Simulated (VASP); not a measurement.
Set up this calculation in VASP 6.6.1, as the native input.

* Task: band structure
* Functional: PBEsol
* Potentials or basis: VASP PAW PBE potentials, release 64 (Sn_d, Se, S)
* Cutoff: 520 eV
* k mesh: 8 × 8 × 4
* Occupations: gaussian, width 0.02 eV
* Spin: no spin polarisation
* Ladder: gaps
* Further INCAR settings: ALGO = Normal; EDIFF = 1e-06

SnSeS:

```
Sn Se S
1.0
     3.76020    0.00000    0.00000
    -1.88010    3.25643    0.00000
     0.00000    0.00000    6.36403
Sn Se S
1 1 1
Direct
  0.33333 0.66667 0.00765
  0.00000 0.00000 0.75771
  0.66667 0.33333 0.23464
```

The cell comes from a database or a generator and needn't be the stable form of this composition.

One way to write it, as run:

POSCAR

```
SnSeS
1.0
    3.7602027100      0.0000000000      0.0000000000
   -1.8801013550      3.2564310702      0.0000000000
    0.0000000000      0.0000000000      6.3640250100
Sn Se S
1 1 1
Direct
    0.3333333333      0.6666666667      0.0076460600
    0.0000000000      0.0000000000      0.7577104000
    0.6666666667      0.3333333333      0.2346445400
```

INCAR.step1

```
SYSTEM = SnSeS
ALGO = Normal
EDIFF = 1E-6
ENCUT = 520
GGA = PS
ISIF = 2
ISMEAR = 0
LASPH = .TRUE.
LCHARG = .TRUE.
LREAL = .FALSE.
LWAVE = .FALSE.
NELM = 100
PREC = Accurate
SIGMA = 0.02
```

KPOINTS.step1

```
k-points
0
G
  8 8 4
  0 0 0
```

INCAR.step2

```
SYSTEM = SnSeS
ALGO = Normal
EDIFF = 1E-6
ENCUT = 520
GGA = PS
ICHARG = 11
ISIF = 2
ISMEAR = 0
LASPH = .TRUE.
LCHARG = .FALSE.
LREAL = .FALSE.
LWAVE = .FALSE.
NELM = 100
PREC = Accurate
SIGMA = 0.05
```

KPOINTS.step2

```
path GMKGALHA,LM,KH
10
line-mode
reciprocal
 0.0000000000  0.0000000000  0.0000000000  G
 0.5000000000  0.0000000000  0.0000000000  M

 0.5000000000  0.0000000000  0.0000000000  M
 0.3333333333  0.3333333333  0.0000000000  K

 0.3333333333  0.3333333333  0.0000000000  K
 0.0000000000  0.0000000000  0.0000000000  G

 0.0000000000  0.0000000000  0.0000000000  G
 0.0000000000  0.0000000000  0.5000000000  A

 0.0000000000  0.0000000000  0.5000000000  A
 0.5000000000  0.0000000000  0.5000000000  L

 0.5000000000  0.0000000000  0.5000000000  L
 0.3333333333  0.3333333333  0.5000000000  H

 0.3333333333  0.3333333333  0.5000000000  H
 0.0000000000  0.0000000000  0.5000000000  A

 0.5000000000  0.0000000000  0.5000000000  L
 0.5000000000  0.0000000000  0.0000000000  M

 0.3333333333  0.3333333333  0.0000000000  K
 0.3333333333  0.3333333333  0.5000000000  H
```

Potentials or basis: VASP PAW PBE potentials, release 64 (Sn_d, Se, S).

Command:

```sh
$ cat potpaw_PBE.64/Sn_d/POTCAR potpaw_PBE.64/Se/POTCAR potpaw_PBE.64/S/POTCAR > POTCAR
$ cp INCAR.step1 INCAR
$ cp KPOINTS.step1 KPOINTS
$ mpirun -np 1 vasp_std > vasp.out
$ cp INCAR.step2 INCAR
$ cp KPOINTS.step2 KPOINTS
$ mpirun -np 1 vasp_std > vasp.out
```

Results of the run:

```json
{
 "Band gap on the k mesh": "0.92 eV, indirect (least direct gap 1.32 eV)",
 "Band gap along the path": "0.91 eV, indirect (least direct gap 1.32 eV)"
}
```

Caveat: the log is that of the step along the path at fixed density, whose energy, stress, charges and moments have no meaning; spin-orbit coupling is left out, which moves the levels of the heavy elements.

Run time: 41 s on 1 thread of Intel(R) Xeon(R) 6975P-C (Granite Rapids) (shared host), peak memory 0.27 GiB.
